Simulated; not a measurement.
**P3Ir: ¹⁹¹Ir nuclear quadrupole resonance**

Cell: a Materials Project structure (computed, not necessarily an observed phase), atoms as given.

```xyz
16
Lattice="-4.0218 4.0218 4.0218 4.0218 -4.0218 4.0218 4.0218 4.0218 -4.0218" Properties=species:S:1:pos:R:3 pbc="T T T"
P     5.1918    0.0000    1.1168
P     2.8519    0.0000    1.1168
P     1.1700    4.0218    2.9051
P     1.1168    2.8519    0.0000
P    -1.1700    4.0218    2.9051
P     1.1168    5.1918    0.0000
P     4.0218    2.9051    1.1700
P     2.9051    1.1700    4.0218
P     0.0000    1.1168    2.8519
P     2.9051   -1.1700    4.0218
P     4.0218    2.9051   -1.1700
P     0.0000    1.1168    5.1918
Ir   -2.0109    2.0109    2.0109
Ir    2.0109    2.0109    2.0109
Ir    2.0109   -2.0109    2.0109
Ir    2.0109    2.0109   -2.0109
```

Atoms are numbered from 1 in the order listed; like atoms form one site, named after its first atom.

All values are calculated (DFT, r2SCAN, plane waves and PAW (field gradients read without the response of the frozen cores, which leaves them typically 4 to 6 % off), scalar-relativistic, 500 eV cutoff, Γ-centred 6×6×6 k-points, Fermi–Dirac smearing 0.05 eV), not measured.

¹⁹¹Ir: I = 3/2, Q = 816.0 mb (year-2017 value). Static lattice, zero field.

**Question.** At which frequencies do the ¹⁹¹Ir NQR lines lie?

**Answer.** For I = 3/2 there is one line, ν = (|C_Q|/2)(1 + η²/3)^½.

```
site           atoms  V_zz (10²¹ V/m²)  C_Q (MHz)     η  line frequencies (MHz)
  Ir  13, 14, 15, 16             -2.21      -43.6  0.00                    21.8
```

**Question.** And for ¹⁹³Ir (I = 3/2, Q = 751.0 mb) on Ir?

**Answer.** C_Q scales with Q to -40.1 MHz, with lines at 20.1 MHz.

An axis of threefold or higher order runs through Ir, so V_zz lies along it and η is zero.

Spin–orbit coupling is left out, which by the program's warning shifts gradients at and beside heavy atoms such as Ir by some per cent, and by up to a factor of two. With a gap of 0.3 eV under a smearing of 0.05 eV the band edges are partly filled, so small gradients can hang on the smearing and the k-mesh.

Time and hardware: the run behind this (16 atoms in its input) needed 43 s (wall time) on one thread of Intel Xeon Platinum 8488C (Sapphire Rapids), with a peak memory of 1.4 GiB. The command was `dft run input.yaml --threads 1 --pin off --max-ram 3072MiB --backend cpu --events-out ev --progress --plain --runs-dir out`. The host was shared, so the time is rough. The program was a development build.
